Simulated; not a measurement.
## What DFT gives for InHO$_{2}$

```
H O In
1.0
     5.21352    0.00000    0.00000
     0.00000    4.51971    0.00000
     0.00000    0.00000    3.24111
H O In
2 4 2
Direct
  0.52000 0.21300 0.00000
  0.02000 0.78700 0.50000
  0.63600 0.01800 0.00000
  0.13600 0.98200 0.50000
  0.36200 0.47800 0.00000
  0.86200 0.52200 0.50000
  0.00000 0.26438 0.00000
  0.50000 0.73562 0.50000
```

The numbers come from plane-wave PAW DFT: PBE, no spin polarisation, 420 eV, 5×6×8 Γ-centred k points, methfessel-paxton occupations (width 0.0379 eV). Nothing was relaxed.

Problem. Is the cell too large or too small?

Solution. The pressure is 12.9 GPa (compression positive), so with the atoms held at these fractions the cell would first expand. The principal stresses 11.0, 13.0, 14.8 GPa differ, so its shape would change too.

Problem. Which orbitals make up the band edges?

Solution. Within 0.7 eV of the edges, the states project mainly on O p (95 %) below the gap and on In s (47 %), O s (29 %) and O p (12 %) above it.

Problem. Which atom feels the largest force, and which way?

Solution. The largest is on O3 (and as large on other atoms): 0.63 eV/Å, components (-0.14, 0.62, 0.00). It makes 21° with the line to a nearest neighbour, H1 at 1.07 Å, pointing towards it.

Problem. What is the band gap?

Solution. The gap is 2.36 eV, direct at the points sampled.

Problem. Is it stable against the elements?

Solution. -1.33 eV an atom against the elements' usual phases (free molecules for gases, crystals otherwise, with no correction for O₂ or N₂), so it is bound against them; other compounds may still compete. Relaxing would lower it.

Problem. Give the Bader charges.

Solution. Bader charges in e: In +1.90, H +0.60, O -1.25. In the mean In gives up most and O takes most.

Origin: a database entry at a rescaled volume. Caveats: atoms or cell far from equilibrium.

Run time: the run behind this (8 atoms in its input) took 1.7 min of wall time on one thread (processor not recorded). The program was a development build.
